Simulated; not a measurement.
**Fe on an Al site in AlP**

All numbers below come from DFT PBE, scalar-relativistic, plane waves, PAW. (420 eV cutoff, 2×2×2 k-mesh, shifted by half a step, Gaussian smearing of 0.01 eV, collinear spin)

Host crystal, relaxed:

```yaml
crystal:
  lattice:
    - [0.00000, 2.75367, 2.75367]
    - [2.75367, 0.00000, 2.75367]
    - [2.75367, 2.75367, 0.00000]
  atoms:
    - { symbol: Al, position: [0.00000, 0.00000, 0.00000] }
    - { symbol: P, position: [0.75000, 0.75000, 0.75000] }
```

Supercell of 32 atoms, rows in host cell vectors: 1 -3 1; -3 1 1; 1 1 -3. Atoms relax at the host's cell, keeping the symmetry that the supercell leaves at the site. The cell is small, so energies carry finite-size errors of tenths of an eV. The host's Kohn–Sham gap is 1.63 eV. Atoms are taken from and returned to the elements' standard states. Charged cells are corrected for image charges with the computed static dielectric tensor (mean 10.4) and aligned with the host's potential at far atoms (alignment terms reach 0.12 eV; the program doubts the alignment in some charges, where it is up to 0.12 eV). No band-filling term is added, and the Fermi level counts from the host's valence band top.

Defect: Fe on an Al site at (0.000, 0.000, 0.000) of the host cell.

(1) What is the formation energy of the neutral defect?

(2) Does the neutral defect carry a moment, and how do its surroundings relax?

(3) Charges +1, 0, -1 were computed. Which is stable where in the gap?

Results:

(1) 2.29 eV.

(2) It changes the cell's moment by 5.00 μB. The nearest neighbours before are 4 P at 2.38 Å; after relaxation the atoms near the site are 4 P at 2.35 Å; the largest move is 0.04 Å.

(3) Among the charges computed the stable one is 0 at the valence band top, changing to -1 at 1.03 eV. In charge +1 the extra carrier would gain by moving to a band edge of the host, so it isn't bound in the gap. In charge +1, -1 the cell has partly filled bands: a level of the defect may be part filled, the carrier may sit in the host's bands, or levels may cross between the k points, so transitions that involve it are doubtful. Levels between neighbouring charges: (+1/0) -0.06 eV, (0/-1) 1.03 eV.

Timing: 7 of the runs behind this took 1.9 to 60 s of wall time each (median 18 s), on 1 to 4 threads of Arm Neoverse V1 (where recorded). Among them: PBE single point, 3.9 s on 4 threads; PBE relaxation (3 runs), 56 to 60 s each on 4 threads. Launch command of the longest: `dft run input.yaml --threads 4 --pin off --max-ram 6144MiB --backend cpu --events-out ev --progress --plain --runs-dir out`. Each time covers all that its run computed. Some machines were shared, so the times are rough. The program was a development build.
